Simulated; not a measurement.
Theory: DFT PBE, scalar-relativistic, plane waves, PAW. All cells share a 420 eV cutoff and Γ-centred k meshes spaced at most about 0.3 Å⁻¹ (about 0.25 or finer for metals, 2π included). No spin polarisation in the final relaxations.

All energies are static (0 K, no zero-point motion).

Two relaxed structures of HfTe₂:

A.

```
CELL_PARAMETERS angstrom
5.48758 0.00000 0.00000
-2.74379 4.75238 0.00000
0.00000 0.00000 5.96126
ATOMIC_POSITIONS crystal
Hf 0.33333 0.66667 0.25000
Hf 0.66667 0.33333 0.75000
Te 0.00000 0.00000 0.25000
Te 0.00000 0.00000 0.75000
Te 0.33333 0.66667 0.75000
Te 0.66667 0.33333 0.25000
```

B.

```
CELL_PARAMETERS angstrom
-4.94146 4.94146 1.83156
4.94146 -4.94146 1.83156
4.94146 4.94146 -1.83156
ATOMIC_POSITIONS crystal
Hf 0.00000 0.00000 0.00000
Hf 0.75000 0.25000 0.50000
Te 0.37500 0.12500 0.75000
Te 0.37500 0.62500 0.75000
Te 0.87500 0.62500 0.25000
Te 0.37500 0.62500 0.25000
```

Problem. Which form is favoured at zero pressure, and by what margin per atom?

Solution. B is lower, by 89 meV/atom. A has space group P6_3/mmc (No. 194), 25.9 Å³/atom and no gap on its mesh; B has space group I4_1/amd (No. 141), 29.8 Å³/atom and no gap. Counting Te atoms around Hf (those within 1.25 times the shortest such distance or 1.15 times the sum of covalent radii, 1.27 where that leaves under three; a plus sign parts nearer from farther groups), A has Hf 8 and B has Hf 4+4. A holds Te–Te chains (shortest 2.98 Å); in B the shortest Te–Te distance is 3.61 Å. The lower one is the more open, so pressure narrows the difference. In A, around Hf lie 2 Te at 2.98 Å and 6 Te at 3.17 Å; around Te on its first site lie 2 Te at 2.98 Å, 3 Hf at 3.17 Å and 3 Te at 3.17 Å; Te on its second site has 2 Hf at 2.98 Å, 3 Te at 3.17 Å and 3 Hf at 3.17 Å. In B, Hf has 4 Te at 2.83 Å, 4 Te at 3.37 Å and 2 Hf at 3.66 Å; around Te lie 2 Hf at 2.83 Å, 2 Hf at 3.37 Å and 6 Te at 3.61–3.66 Å. Both come from invented guesses. A third cell relaxed alike, in P-3m1 (a Materials Project cell), lies 0.53 eV/atom below the lower of the two.

These runs have no spin–orbit coupling, which can matter for Hf and Te. Cells relaxed within their symmetry can be saddle points.

Cost: 3 of the runs behind this (PBE cell relaxation; inputs of 3 to 6 atoms) took 72 s to 3.2 min of wall time each, on one thread of AMD EPYC 9R45 (Zen 5). Launch command: `dft run input.yaml --threads 1 --pin off --max-ram 2560MiB --backend cpu --events-out ev --progress --plain --runs-dir out`. The hosts were shared, so the times are rough. The program was a development build.
